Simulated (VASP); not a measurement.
# PbI₂: molecular dynamics at constant energy

PbI₂, P-3m1 (no. 164), 12 atoms in the cell. PBE, molecular dynamics; PAW potentials Pb, I (PBE set).

Ensemble: NVE; Starting temperature (K): 1000.

## Input

INCAR:
```
SYSTEM = PbI2
  ALGO = Normal
  EDIFF = 1E-6
  ENCUT = 200
  GGA = PE
  IBRION = 0
  ISIF = 2
  ISMEAR = 0
  ISYM = 0
  KPAR = 2
  LASPH = .TRUE.
  LCHARG = .FALSE.
  LREAL = Auto
  LWAVE = .FALSE.
  MDALGO = 2
  NELM = 60
  NELMIN = 4
  NSW = 60
  POTIM = 4.0
  PREC = Normal
  RANDOM_SEED = 775972 0 0
  SIGMA = 0.05
  SMASS = -3
  TEBEG = 1000
```

KPOINTS:
```
k-points
0
Monkhorst-Pack
  1 2 2
```

POSCAR:
```
PbI2
1.0
    9.1100000000      0.0000000000      0.0000000000
    0.0000000000      7.8894914284      0.0000000000
    0.0000000000      0.0000000000      6.9770000000
Pb I
4 8
Direct
    0.0000000000      0.0000000000      0.0000000000
    0.5000000000      0.0000000000      0.0000000000
    0.2500000000      0.5000000000      0.0000000000
    0.7500000000      0.5000000000      0.0000000000
    0.2500000000      0.1666666666      0.7350000000
    0.7500000000      0.1666666666      0.7350000000
    0.0000000001      0.6666666666      0.7350000000
    0.5000000000      0.6666666666      0.7350000000
    0.0000000000      0.3333333334      0.2650000000
    0.5000000000      0.3333333334      0.2650000000
    0.2499999999      0.8333333333      0.2650000000
    0.7499999999      0.8333333333      0.2650000000
```

Commands:
```
cat potpaw_PBE.64/Pb/POTCAR potpaw_PBE.64/I/POTCAR > POTCAR
mpirun -np 2 vasp_std > vasp.out
```

## Result

- Rise of the mean potential energy above the start (meV/atom): 65.0
- Mean temperature (K): 452
- Standard error of the mean temperature (K): 117.6
- Electronic steps per ionic step after the first: 4.1

Course of the run:

| Time (fs) | Temperature (K) | Potential energy less the first (meV/atom) |
|---|---|---|
| 4 | 1000 | 0.0 |
| 24 | 935 | 7.8 |
| 40 | 804 | 23.3 |
| 60 | 599 | 47.7 |
| 76 | 452 | 65.1 |
| 96 | 339 | 78.4 |
| 112 | 308 | 82.1 |
| 132 | 308 | 82.2 |
| 148 | 311 | 81.8 |
| 168 | 299 | 83.1 |
| 184 | 279 | 85.6 |
| 204 | 258 | 88.1 |
| 220 | 265 | 87.2 |
| 240 | 320 | 80.7 |

The mean temperature lies below the starting 1000 K, since the atoms start on their sites and part of their kinetic energy turns into potential energy.

REPORT:
```
MDALGO =   2
               SCALING =       0
                 CNEXP =     9.000   14.000
           RANDOM_SEED =            775972                0                0

   original number of atomic DOF:         33
   number of independent constraints:      0
   number of active DOF:                  33

========================================
         MD step No.       1
========================================

  Atomic velocities initialized by STEP_tb

  >Energies
                    E_tot             E_pot             E_kin               EPS                ES
   e_b>   -0.32609153E+02   -0.34031670E+02    0.14225170E+01    0.00000000E+00    0.00000000E+00

  >Temperature
               T_sim     T_inst
   tmprt>   1000.000   1000.456

  >Thermostat:
           s(n+1) sdot(n+1)      s(n)   sdot(n)        Qs
   s_b>   0.00000   0.00000   0.00000   0.00000  -3.00000

           RANDOM_SEED =            775972               72                0

[... steps left out ...]

========================================
         MD step No.      60
========================================

  >Energies
                    E_tot             E_pot             E_kin               EPS                ES
   e_b>   -0.32608122E+02   -0.33063329E+02    0.45520625E+00    0.00000000E+00    0.00000000E+00

  >Temperature
               T_sim     T_inst
   tmprt>   1000.000    320.146

  >Thermostat:
           s(n+1) sdot(n+1)      s(n)   sdot(n)        Qs
   s_b>   0.00000   0.00000   0.00000   0.00000  -3.00000

           RANDOM_SEED =            775972               72                0
```

OSZICAR:
```
N       E                     dE             d eps       ncg     rms          rms(c)
DAV:   1     0.287630312206E+03    0.28763E+03   -0.14918E+04   172   0.611E+02
DAV:   2    -0.834049607357E+01   -0.29597E+03   -0.29289E+03   232   0.147E+02
DAV:   3    -0.339884979392E+02   -0.25648E+02   -0.25584E+02   181   0.517E+01
DAV:   4    -0.347276800760E+02   -0.73918E+00   -0.73770E+00   224   0.101E+01
DAV:   5    -0.347500839896E+02   -0.22404E-01   -0.22396E-01   213   0.185E+00    0.170E+01
DAV:   6    -0.340370637747E+02    0.71302E+00   -0.14789E+00   208   0.348E+00    0.108E+01
DAV:   7    -0.340570764173E+02   -0.20013E-01   -0.12764E+00   218   0.304E+00    0.351E+00
DAV:   8    -0.340390690812E+02    0.18007E-01   -0.12004E-01   216   0.110E+00    0.257E+00
DAV:   9    -0.340321563828E+02    0.69127E-02   -0.30197E-02   221   0.463E-01    0.286E-01
DAV:  10    -0.340315330643E+02    0.62332E-03   -0.49363E-03   208   0.182E-01    0.211E-01
DAV:  11    -0.340315941285E+02   -0.61064E-04   -0.23228E-04   202   0.523E-02    0.895E-02
DAV:  12    -0.340316685299E+02   -0.74401E-04   -0.12581E-04   200   0.457E-02    0.822E-02
[... left out ...]
     58 T=   292. E= -.32608137E+02 F= -.33023521E+02 E0= -.33023521E+02  EK= 0.41538E+00 SP= 0.00E+00 SK= 0.00E+00
     59 T=   305. E= -.32608098E+02 F= -.33042202E+02 E0= -.33042202E+02  EK= 0.43410E+00 SP= 0.00E+00 SK= 0.00E+00
[... last step whole ...]
       N       E                     dE             d eps       ncg     rms          rms(c)
DAV:   1    -0.330633125150E+02   -0.21110E-01   -0.27832E-03   231   0.125E+00    0.109E-02
DAV:   2    -0.330633284639E+02   -0.15949E-04   -0.16404E-04   213   0.312E-02    0.567E-03
DAV:   3    -0.330633286433E+02   -0.17941E-06   -0.27295E-06   184   0.559E-03    0.457E-03
DAV:   4    -0.330633286367E+02    0.65438E-08   -0.13071E-07   109   0.130E-03
     60 T=   320. E= -.32608122E+02 F= -.33063329E+02 E0= -.33063329E+02  EK= 0.45521E+00 SP= 0.00E+00 SK= 0.00E+00
```

Limits: 240 fs of 12 atoms are too short for converged averages.

VASP 6.6.1 took 249 s on 2 cores (AMD EPYC 7R13 (Zen 3)), a shared host.
